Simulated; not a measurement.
**SCF convergence of In$_{3}$Sb against the length of the Broyden history**

Computed with DFT PBE, scalar-relativistic, plane waves, PAW.

```yaml
crystal:
  lattice:
    - [4.83696, 0.00000, 0.00000]
    - [0.00000, 4.83696, 0.00000]
    - [0.00000, 0.00000, 4.83696]
  atoms:
    - { symbol: In, position: [0.50000, 0.50000, 0.00000] }
    - { symbol: In, position: [0.50000, 0.00000, 0.50000] }
    - { symbol: In, position: [0.00000, 0.50000, 0.50000] }
    - { symbol: Sb, position: [0.00000, 0.00000, 0.00000] }
```

- plane-wave cutoff: 420 eV
- Γ-centred k-mesh: 10×10×10
- occupation rule: Gaussian smearing, 0.1 eV
- spin treatment: unpolarised

Each run starts from superposed atomic densities and uses Broyden mixing with its automatic preconditioner, at most 120 iterations and the default threshold on the density residual; only the length of the Broyden history differs.

```
length of the Broyden history iterations converged density residual (eV) at iterations 1, 3, 5
                            1          11        yes                           0.35 0.0063 0.0003
                            3           9        yes                          0.35 0.0063 0.00047
                            8           9        yes                          0.35 0.0063 0.00047
                           16           9        yes                          0.35 0.0063 0.00047
```

Cost: 4 runs of about 0.91 core-minutes in all, on Intel Xeon Platinum 8259CL (Skylake/Cascade Lake) (shared hosts).